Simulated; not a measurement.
Runs of the program on FeO. It takes space group I4/mmm (No. 139, tetragonal). Conventional cell: a = 3.204 Å, b = 3.204 Å, c = 4.167 Å, α = 90.00°, β = 90.00°, γ = 90.00°. Fe (site symmetry 4/mmm) has 6 O at 2.08 to 2.27 Å as nearest neighbours. O (site symmetry 4/mmm) has 6 Fe at 2.08 to 2.27 Å as nearest neighbours. The cell comes from a database or a generator and needn't be the stable form of this composition.

```tsv
spin	fixed moment (μB)	k mesh	gap on the mesh (eV)	pressure (GPa)	moment (μB)
collinear, ferromagnetic start	0.8	10 × 10 × 10	-	-33.9	0.80
off	-	12 × 12 × 12	none	-37.1	-
collinear, random start	-	12 × 12 × 12	none	-16.1	4.00
collinear, ferromagnetic start	-	12 × 12 × 12	none	-16.1	4.00
collinear, ferromagnetic start	4.5	10 × 10 × 10	-	-6.3	4.50
collinear, ferromagnetic start	3.0	10 × 10 × 10	-	-25.5	3.00
collinear, ferromagnetic start	2.2	10 × 10 × 10	-	-31.1	2.20
collinear, ferromagnetic start	6.0	10 × 10 × 10	-	32.7	6.00
collinear, ferromagnetic start	1.5	10 × 10 × 10	-	-34.3	1.50
collinear, ferromagnetic start	3.8	10 × 10 × 10	-	(a)	3.80
collinear, program default start	0.0	10 × 10 × 10	-	-37.1	0.00
```

Alike in all rows: task single point; level PBEsol; potentials or basis built-in PAW; cell as given; cutoff (eV) 420; smearing fermi-dirac 0.05 eV.

**Question.** Estimate the missing entries.

**Answer.** (a) -18.4.

Caveats: the PAW data sets come from PBE, with cores solved anew for the run's functional, which leaves a small shift of forces and pressure; a cell with one magnetic atom can't hold antiferromagnetic order, which such compounds often take (some runs); the total moment is fixed, so each spin has its own Fermi level (some runs); the thresholds are loose for stress (some runs); the pressure on the cell as given is tens of GPa (some runs); semilocal functionals often make such compounds metallic where correlation or magnetic order opens a gap, which also shifts bond lengths (some runs).

A gap of «none» marks a metal or a gap under the smearing width.

Run times: 11 timed runs behind this (PBEsol single point; inputs of 2 atoms) took 2.1 to 10 s of wall time each (median 4.5 s), on 2 threads of Arm Neoverse V1. Launch command: `dft run input.yaml --threads 2 --pin off --max-ram 5632MiB --backend cpu --events-out ev --progress --plain --runs-dir out`. The hosts were shared, so the times are rough. The program was a development build.
